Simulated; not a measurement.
**Cs3AlF6, settings compared**

Input:

```yaml
crystal:
  lattice:
    - [0.0, 4.651988, 4.651988]
    - [4.651988, 0.0, 4.651988]
    - [4.651988, 4.651988, 0.0]
  atoms:
    - { symbol: Cs, position: [0.25, 0.25, 0.25] }
    - { symbol: Cs, position: [0.75, 0.75, 0.75] }
    - { symbol: Cs, position: [0.0, 0.0, 0.0] }
    - { symbol: Al, position: [0.5, 0.5, 0.5] }
    - { symbol: F, position: [0.3076, 0.6924, 0.3076] }
    - { symbol: F, position: [0.3076, 0.6924, 0.6924] }
    - { symbol: F, position: [0.6924, 0.3076, 0.6924] }
    - { symbol: F, position: [0.6924, 0.3076, 0.3076] }
    - { symbol: F, position: [0.3076, 0.3076, 0.6924] }
    - { symbol: F, position: [0.6924, 0.6924, 0.3076] }
  symmetry: { tolerance: 0.0003 }
kpoints:
  mp_grid: { grid: [4, 4, 4], shift: [0, 0, 0] }
magnetization:
  spin_polarized: false
scf:
  occupations: { method: fermi_dirac }
hamiltonian:
  pseudopotentials: { kind: paw }
  xc: r2scan
basis:
  ecutwfc: 500
output:
  forces: true
  stress: true
  eigenvalues: true
```

Run with:

```bash
dft run input.yaml --threads 1 --pin off --max-ram 2560MiB --backend cpu --events-out ev --progress --plain --runs-dir out
```

Origin of the cell: a database entry, scaled a little.

The smearing width isn't typed, so it takes its default of 0.1 eV.

Output of this run (shortened):

```
Pseudopotentials: kind: paw
Pseudopotential: Cs, paw, valence charge 9, recommended cutoff 500 eV (meta_gga), Cs.paw
Pseudopotential: Al, paw, valence charge 3, recommended cutoff 500 eV (meta_gga), Al.paw
Pseudopotential: F, paw, valence charge 7, recommended cutoff 500 eV (meta_gga), F.paw
Functional definition: r2SCAN
  exchange = r2scan_x(k0 = k0, k1 = k1, a1 = a1)
  correlation = r2scan_c
Crystal: 10 atoms, lattice volume = 201.347 Å³
Basis set: ecut = 500 eV, 5029 PW (Γ), exchange–correlation on 192×192×192 points (64 copies of the dense FFT grid, shifted against one another)
Bands: 46, of which v1, the nominal top of the filled ones, is band 36 counted from 1 (35 counted from 0)
Symmetry: 48 space group operations
[… 11 lines left out …]
Initial density: superposition of atomic densities (neutral atoms: chi_scale 0, normalization atom), corrected by the library's trained network
Functional: x = r2scan, c = r2scan; τ floored in thin density (d = 2e-4 eV/Å³)
SCF iter   1: F=—  HF=-22473.122764 eV  Δρ=7.31e-3  dr2=1.09e-1  dr2_τ=2.54e-1
SCF iter   2: F=—  HF=-22473.347053 eV  Δρ=3.31e-3  dr2=1.30e-2  dr2_τ=2.23e-3  defer=18
SCF iter   3: F=—  HF=-22473.343743 eV  Δρ=1.17e-3  dr2=2.18e-3  dr2_τ=2.86e-4  defer=10
SCF iter   4: F=—  HF=-22473.343004 eV  Δρ=2.47e-4  dr2=6.73e-5  dr2_τ=1.13e-5  defer=10
SCF iter   5: F=—  HF=-22473.342900 eV  Δρ=4.34e-5  dr2=3.97e-6  dr2_τ=1.68e-7  defer=10
SCF iter   6: F=-22473.342901 eV  HF=-22473.342901 eV  Δρ=7.23e-6  dr2=9.11e-8  dr2_τ=6.16e-9
SCF 1 converged in 6 iterations: F = -22473.342901 eV  dr2 = 9.11e-8
SCF converged after 6 iterations
Free energy (F): -22473.342901 eV
Harris-Foulkes:  -22473.342901 eV  (|F-HF|=2.16e-8)
Internal energy: -22473.342901 eV  (E = F + TS)
E sigma→0 (E₀):  -22473.342901 eV
Fermi energy:    5.901684 eV
--- Per-component energies (eV) ---
  E_band       = -351.692805
  E_kinetic    = 1714.496255
  E_local      = -4952.382452  (includes V_loc(G=0)·N_el)
  E_nonlocal   = 532.970542
  E_hartree    = 1956.621071
  E_xc         = -1008.047514
  E_vxc        = -1153.912266  (∫ρ·V_xc dr)
  E_paw        = -16971.979358  (= ΣΔE_a)
  E_vpaw       = -480.046266  (= ΣTr[D̂ρ^β])
  E_aug_tail   = 0.006467  (compensation charges beyond the density's cutoff)
  E_vtau       = 73.919097  (kinetic-family band-sum trace: ∫τ·v_τ [+ j·A + Jᵃ·Aᵃ] dr)
  E_ewald      = -3744.929093
  E_core_change = -0.098820  (= ΣΔE_core)
  E_smearing   = -0.000000  (= −TS)
  Σ components = -22473.342901   (vs F -22473.342901, Δ=0.00e0)
--- Forces (eV/Å), atoms counted from 1 ---
  atom   1  Cs     0.000000    -0.000000     0.000000
  atom   2  Cs     0.000000    -0.000000     0.000000
[… 3 lines left out …]
  atom   6  F      0.686098     0.000000     0.000000
  atom   7  F     -0.000000     0.686098    -0.000000
  atom   8  F     -0.686098    -0.000000     0.000000
  atom   9  F      0.000000     0.000000    -0.686098
  atom  10  F      0.000000     0.000000     0.686098
  max |Σ_I F_I| component: 2.22e-16 eV/Å
--- Stress (GPa, compression-positive) ---
        0.837811       0.000000       0.000000
        0.000000       0.837811       0.000000
        0.000000      -0.000000       0.837811
  P = ⅓ Tr σ = 0.8378 GPa (8.378 kbar)
```

The same input was run again with these changes:

1. `magnetization` { spin_polarized: false } → { spin_polarized: true } (starts: flip); `basis.xc_grid` default → 1; `scf.occupations.method` fermi_dirac → tetrahedron; typed moments: none
2. `scf.lower_state_search` default → standard
3. `scf.mixing.algorithm` default → anderson; `scf.mixing.beta` default → 0.05; `scf.mixing.ndim` default → 4
4. `scf.occupations.method` fermi_dirac → gaussian; `scf.occupations.width` default → 0.01; `accuracy` default → medium

```json
{"run": "base", "end": "converged", "SCF iterations": "6", "P (GPa)": "0.84", "max force component (eV/Å)": "0.686", "gap on mesh (eV)": "7.19", "moment (μB)": "–", "ΔE(σ→0) (meV/atom)": "0"}
{"run": "1", "end": "converged", "SCF iterations": "9", "P (GPa)": "0.86", "max force component (eV/Å)": "0.703", "gap on mesh (eV)": "7.19", "moment (μB)": "0.00", "ΔE(σ→0) (meV/atom)": "-0.30"}
{"run": "2", "end": "converged", "SCF iterations": "6", "P (GPa)": "0.84", "max force component (eV/Å)": "0.686", "gap on mesh (eV)": "7.19", "moment (μB)": "–", "ΔE(σ→0) (meV/atom)": "0.00"}
{"run": "3", "end": "converged", "SCF iterations": "13", "P (GPa)": "0.84", "max force component (eV/Å)": "0.686", "gap on mesh (eV)": "7.19", "moment (μB)": "–", "ΔE(σ→0) (meV/atom)": "0.00"}
{"run": "4", "end": "converged", "SCF iterations": "6", "P (GPa)": "0.84", "max force component (eV/Å)": "0.686", "gap on mesh (eV)": "7.19", "moment (μB)": "–", "ΔE(σ→0) (meV/atom)": "0.00"}
```

Energies are compared only where functional, datasets, charge and starting cell are the same.

Run 1: forces and stress under tetrahedra may miss the slope of the energy; spin is on but no moment was typed.

The base run ran for 12 s on 1 thread of Arm Neoverse V1, on a shared host, peak memory 0.92 GiB, from the program's own first density.
